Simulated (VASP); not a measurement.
A run of VASP 6.6.1 is set up as follows.

Contents of INCAR:

```
SYSTEM = TaN
ALGO     = Fast           ! electronic algorithm
EDIFF    = 1E-7           ! SCF threshold, eV
ENCUT    = 520            ! plane-wave cutoff, eV
ISIF     = 2              ! what is computed and relaxed
ISMEAR   = 0              ! smearing method
ISPIN    = 2              ! spin polarisation
LASPH    = .True.         ! aspherical terms in the spheres
LCHARG   = .False.        ! write CHGCAR
LDAU     = .True.         ! DFT+U
LDAUJ    = 0.5 0        
LDAUL    = 2 -1           ! shell
LDAUPRINT= 1            
LDAUTYPE = 1            
LDAUU    = 6 0            ! U, eV
LMAXMIX  = 4              ! l up to which the mixer works
LORBIT   = 11             ! projections on sites
LREAL    = .False.        ! projectors in reciprocal space
LWAVE    = .False.        ! write WAVECAR
MAGMOM   = 2 2 2 2 0 0 0 0 ! initial moments
NBANDS   = 46             ! bands
NELM     = 150            ! most SCF steps
PREC     = Accurate       ! precision mode
SIGMA    = 0.05           ! smearing width, eV
```

File KPOINTS:

```
k-points
0
Gamma
  7 7 2
  0 0 0
```

The input POSCAR:

```
TaN
1.0
    3.0500020400      0.0000000000      0.0000000000
   -1.5250010200      2.6413792500      0.0000000000
    0.0000000000      0.0000000000      9.8800030600
Ta N
4 4
Direct
    0.3333333333      0.6666666667      0.0000000000
    0.6666666667      0.3333333333      0.2500000000
    0.3333333333      0.6666666667      0.5000000000
    0.6666666667      0.3333333333      0.7500000000
    0.3333333333      0.6666666667      0.1925000000
    0.6666666667      0.3333333333      0.4425000000
    0.3333333333      0.6666666667      0.6925000000
    0.6666666667      0.3333333333      0.9425000000
```

Potentials or basis: VASP PAW LDA potentials, release 64 (Ta_pv, N).

The run is started by

```console
$ cat potpaw_LDA.64/Ta_pv/POTCAR potpaw_LDA.64/N/POTCAR > POTCAR
$ mpirun -np 1 vasp_std > vasp.out
```

Problem. Predict the largest force.

Solution. 2.413 eV/Å.

Problem. What does it give for the net moment?

Solution. 0.00 μB per cell.

Problem. Predict the band gap on the k mesh.

Solution. None (metal or under the smearing width).

Problem. What does it give for the pressure?

Solution. 144.7 GPa.

Stress tensor (GPa, compression positive):
```
151.33   0.00   0.00
  0.00 151.33   0.00
  0.00   0.00 131.40
```

Caveat: the pressure on the cell as given is tens of GPa; forces of over 1 eV/Å show positions far from the minimum, so gaps and moduli don't describe the material at rest. The state reached can hang on the start; a lower one may exist.

Time and hardware: the LDA+U single point behind this (8 atoms in its input) took 86 s (wall time) on one MPI rank of Intel Xeon Platinum 8488C (Sapphire Rapids). The host was shared, so the time is rough.
